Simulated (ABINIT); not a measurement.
# TiSe (P6_3/mmc) in ABINIT: settings compared, part 2 of 2

ABINIT 10.8.3 (patched build).

## 3. Relaxation of cell and atoms, AM05

run.abi

```
# Pseudopotentials
pp_dirpath "./"
pseudos "Se.GGA_PBE-JTH.xml, Ti.GGA_PBE-JTH.xml"

# Structure
acell 3*1.0 Angstrom
rprim
     3.5590000000     0.0000000000     0.0000000000
    -1.7795000000     3.0821844121     0.0000000000
     0.0000000000     0.0000000000     6.2200000000
ntypat 2
znucl 34 22
natom 4
typat 1 1 2 2
xred
     0.6666666667     0.3333333333     0.7500000000
     0.3333333333     0.6666666667     0.2500000000
     0.0000000000     0.0000000000     0.5000000000
     0.0000000000     0.0000000000     0.0000000000
chkprim 0
chksymtnons 0
tolsym 1.0e-6

# Plane-wave basis
ecut 18.0
pawecutdg 36.0
pawxcdev 0
pawovlp -1

# k points
kptopt 1
ngkpt 7 7 4
nshiftk 1
shiftk 0.0 0.0 0.0

# Exchange and correlation
ixc -120135

# Bands and occupations
nband 22
occopt 3
tsmear 0.05 eV

# SCF cycle
nstep 100
tolvrs 1.0e-9

# Output
iomode 3
prtwf 0
prtden 0
prteig 0
prtebands 0
enunit 2
prtvol 2

# Relaxation
ionmov 2
ntime 60
tolmxf 0.0001
optcell 2
dilatmx 1.08
ecutsm 0.5
```

Potentials or basis: JTH PAW PBE v2.0.

On the command line:

```sh
$ abinit run.abi > log 2>&1
```

run.abo:

```text
.Version 10.8.3 of ABINIT
 Symmetries : space group P6_3/m m c (#194); Bravais hP (primitive hexag.)
================================================================================
 Values of the parameters that define the memory need of the present run
     intxc =       0    ionmov =       2      iscf =      17    lmnmax =      18
     lnmax =       6     mgfft =      50  mpssoang =       3    mqgrid =    3429
     natom =       4  nloc_mem =       2    nspden =       1   nspinor =       1
    nsppol =       1      nsym =      24    n1xccc =       1    ntypat =       2
    occopt =       3   xclevel =       2
       mpw =        2133          nfft =       45000          nkpt =          24
 PAW method is used; the additional fine FFT grid is defined by:
   mgfftf=        72    nfftf =    115200
================================================================================
================================================================================

--------------------------------------------------------------------------------
------------- Echo of variables that govern the present computation ------------
--------------------------------------------------------------------------------
 -outvars: echo values of preprocessed input variables --------
            acell      1.8897261259E+00  1.8897261259E+00  1.8897261259E+00 Bohr
              amu      7.89600000E+01  4.78800000E+01
          chkprim           0
      chksymtnons           0
          dilatmx      1.08000000E+00
             ecut      1.80000000E+01 Hartree
           ecutsm      5.00000000E-01 Hartree
           enunit           2
           ionmov           2
              ixc     -120135
         kptrlatt        7    0    0      0    7    0      0    0    4
          kptrlen      4.70163860E+01
            natom           4
            nband          22
            ngfft          30      30      50
          ngfftdg          40      40      72
             nkpt          24
            nstep         100
             nsym          24
            ntime          60
           ntypat           2
           occopt           3
          optcell           2
        pawecutdg      3.60000000E+01 Hartree
          pawovlp     -1.0000000000E+00
         pawxcdev           0
           prtden           0
        prtebands           0
           prteig           0
           prtvol           2
[... 1318 lines left out ...]
)Next minimum=   -1.5262E-02  at reduced coord.    0.3250    0.6750    0.2500
   Integrated=    3.6000E+01

--- !EnergyTerms
iteration_state     : {dtset: 1, itime: 7, icycle: 1, }
comment             : Components of total free energy in Hartree
kinetic             :  2.27190381435015E+01
hartree             :  2.80134002543425E+01
xc                  : -1.90084517535700E+01
Ewald energy        : -1.02052823225788E+02
psp_core            :  9.18863580814306E+00
local_psp           : -8.15166707869606E+01
PAW spherical_terms :  6.24992665370300E+00
internal            : -1.36406944906629E+02
'-kT*entropy'       : -7.93240373195243E-04
total_energy        : -1.36407738147002E+02
total_energy_eV     : -3.71184364965871E+03
...

--- !EnergyTermsDC
iteration_state     : {dtset: 1, itime: 7, icycle: 1, }
comment             : '"Double-counting" decomposition of free energy'
band_energy         : -1.88469552487191E+01
Ewald energy        : -1.02052823225788E+02
psp_core            :  9.18863580814306E+00
xc_dc               : -3.24106022715682E+01
PAW spherical_terms :  7.71479899379466E+00
internal            : -1.36406945944138E+02
'-kT*entropy'       : -7.93240373195243E-04
total_energy_dc     : -1.36407739184511E+02
total_energy_dc_eV  : -3.71184367789077E+03
...

--- !EnergyTermsWithPAWCore
iteration_state     : {dtset: 1, itime: 7, icycle: 1, }
comment             : 'Components of total free energy, including PAW core contributions'
Total energy        : -6.55861918864695E+03
Total energy DC     : -6.55861918968446E+03
Total energy (eV)   : -1.78469119982575E+05
Total energy DC (eV): -1.78469120010807E+05
...

 Cartesian components of stress tensor (hartree/bohr^3)
  sigma(1 1)=  7.80907660E-07  sigma(3 2)=  0.00000000E+00
  sigma(2 2)=  7.80907242E-07  sigma(3 1)=  0.00000000E+00
  sigma(3 3)=  4.65365082E-07  sigma(2 1)=  0.00000000E+00

-Cartesian components of stress tensor (GPa)         [Pressure= -1.9881E-02 GPa]
- sigma(1 1)=  2.29750966E-02  sigma(3 2)=  0.00000000E+00
- sigma(2 2)=  2.29750843E-02  sigma(3 1)=  0.00000000E+00
- sigma(3 3)=  1.36915134E-02  sigma(2 1)=  0.00000000E+00

== END DATASET(S) ==============================================================
================================================================================

 -outvars: echo values of variables after computation  --------
            acell      6.3327991988E+00  6.3327991989E+00  1.2789899281E+01 Bohr
           etotal     -1.3640773918E+02
            fcart     -4.2519036821E-29 -7.3645132062E-29 -0.0000000000E+00
                       4.2519036821E-29  7.3645132062E-29 -0.0000000000E+00
                      -0.0000000000E+00 -0.0000000000E+00 -0.0000000000E+00
                      -0.0000000000E+00 -0.0000000000E+00 -0.0000000000E+00
            rprim      1.0000000000E+00  0.0000000000E+00  0.0000000000E+00
                      -5.0000000000E-01  8.6602540379E-01  0.0000000000E+00
                       0.0000000000E+00  0.0000000000E+00  1.0000000000E+00
           strten      7.8090766027E-07  7.8090724171E-07  4.6536508201E-07
                       0.0000000000E+00  0.0000000000E+00  0.0000000000E+00
           xangst      1.6755865075E+00  9.6740032115E-01  5.0760924185E+00
                       3.5939677186E-17  1.9348006423E+00  1.6920308062E+00
                       3.1004578673E-17  5.3701505529E-17  3.3840616123E+00
                       3.1004578673E-17  5.3701505529E-17  0.0000000000E+00
             xred      6.6666666667E-01  3.3333333333E-01  7.5000000000E-01
                       3.3333333333E-01  6.6666666667E-01  2.5000000000E-01
                       1.8503717077E-17  1.8503717077E-17  5.0000000000E-01
                       1.8503717077E-17  1.8503717077E-17  0.0000000000E+00
 Calculation completed.
```

What came out:

| Property | Result |
| --- | --- |
| Free energy | -3711.8437 eV |
| Relaxed volume | 16.46 Å³/atom |
| Relaxed cell | a = 3.351 Å, b = 3.351 Å, c = 6.768 Å, α = 90.00°, β = 90.00°, γ = 120.00° |
| Space group after relaxing (to 0.05 Å) | P6_3/mmc (No. 194) |
| Energy gained by relaxing | 65.9 meV/atom |
| Ionic steps | 7 |
| Pressure after relaxing | 0.0 GPa |
| Band gap on the k mesh | none (metal or under the smearing width) |
| Valence electrons inside the program's atomic spheres | Se 4.10; Ti 10.24 |

The path:
| step | energy change (eV) | largest force (eV/Å) | pressure (GPa) | volume (Å³) |
| --- | --- | --- | --- | --- |
| 1 | 0.0000 | 0.0000 | -0.84 | 68.23 |
| 2 | -0.0261 | 0.0000 | -0.77 | 68.05 |
| 3 | 0.9424 | 0.0000 | 12.79 | 59.28 |
| 4 | -0.2041 | 0.0000 | -0.74 | 66.96 |
| 5 | -0.2583 | 0.0000 | -0.31 | 66.18 |
| 6 | -0.2634 | 0.0000 | 0.03 | 65.77 |
| 7 | -0.2636 | 0.0000 | -0.02 | 65.83 |

Final structure:
```
CELL_PARAMETERS angstrom
3.35117 0.00000 0.00000
-1.67559 2.90220 0.00000
0.00000 0.00000 6.76812
ATOMIC_POSITIONS crystal
Se 0.66667 0.33333 0.75000
Se 0.33333 0.66667 0.25000
Ti 0.00000 0.00000 0.50000
Ti 0.00000 0.00000 0.00000
```

Caveat: the PAW data sets were made with another functional, which shifts forces and pressure a little.

## 4. Single point, PBE

run.abi

```
# Pseudopotentials
pp_dirpath "./"
pseudos "Se.upf, Ti.upf"

# Structure
acell 3*1.0 Angstrom
rprim
     3.5590000000     0.0000000000     0.0000000000
    -1.7795000000     3.0821844121     0.0000000000
     0.0000000000     0.0000000000     6.2200000000
ntypat 2
znucl 34 22
natom 4
typat 1 1 2 2
xred
     0.6666666667     0.3333333333     0.7500000000
     0.3333333333     0.6666666667     0.2500000000
     0.0000000000     0.0000000000     0.5000000000
     0.0000000000     0.0000000000     0.0000000000

# Plane-wave basis
ecut 43.0

# k points
kptopt 1
ngkpt 9 9 5
nshiftk 1
shiftk 0.0 0.0 0.0

# Exchange and correlation
ixc 11

# Bands and occupations
nband 34
occopt 3
tsmear 0.05 eV

# SCF cycle
nstep 100
tolvrs 1.0e-10

# Output
iomode 3
prtwf 0
prtden 0
prteig 0
prtebands 0
enunit 2
```

Potentials or basis: PseudoDojo NC SR PBE v0.4.1 standard.

On the command line:

```sh
$ abinit run.abi > log 2>&1
```

Results (log left out):

| Property | Result |
| --- | --- |
| Free energy | -9832.4436 eV |
| Pressure | 4.6 GPa |
| Band gap on the k mesh | none (metal or under the smearing width) |
| Valence electrons inside the program's atomic spheres | Se 13.33; Ti 9.59 |

Stress tensor (GPa, compression positive):
```
 1.22  0.00  0.00
 0.00  1.22  0.00
 0.00  0.00 11.25
```

Levels at points of the mesh, in eV from the Fermi level:
| k point | band 24 | band 25 | band 26 | band 27 | band 28 | band 29 | band 30 | band 31 | band 32 | band 33 |
| --- | --- | --- | --- | --- | --- | --- | --- | --- | --- | --- |
| (0.00, 0.00, 0.00) | -2.35 | -1.89 | -1.70 | -1.70 | -0.46 | -0.46 | -0.43 | -0.43 | 1.17 | 1.17 |

## 5. The runs side by side

```tsv
task	level	potentials or basis	cell	k mesh	cutoff (eV)	cell freedom (optcell)	cutoff smearing ecutsm (Ha)	optimiser (ionmov)	force stop (Ha/bohr)	fine-grid cutoff	gap on the mesh (eV)	pressure (GPa)	relaxed volume (Å³/atom)
relaxation of cell and atoms	LDA	JTH PAW PBE v2.0	relaxed	7 × 7 × 4	490	2	0.5	2	0.0001	979.61 eV	none	0.0	16.13
relaxation of cell and atoms	AM05	JTH PAW PBE v2.0	relaxed	7 × 7 × 4	490	2	0.5	2	0.0001	979.61 eV	none	0.0	16.46
single point	PBE	PseudoDojo NC SR PBE v0.4.1 standard	as given	9 × 9 × 5	1170	-	-	-	-	-	none	4.6	-
```

Alike in all rows: no spin polarisation; smearing fermi-dirac 0.05 eV.

Caveats: the PAW data sets were made with another functional, which shifts forces and pressure a little (some runs).

Absolute energies hang on the potentials; compare differences alone.
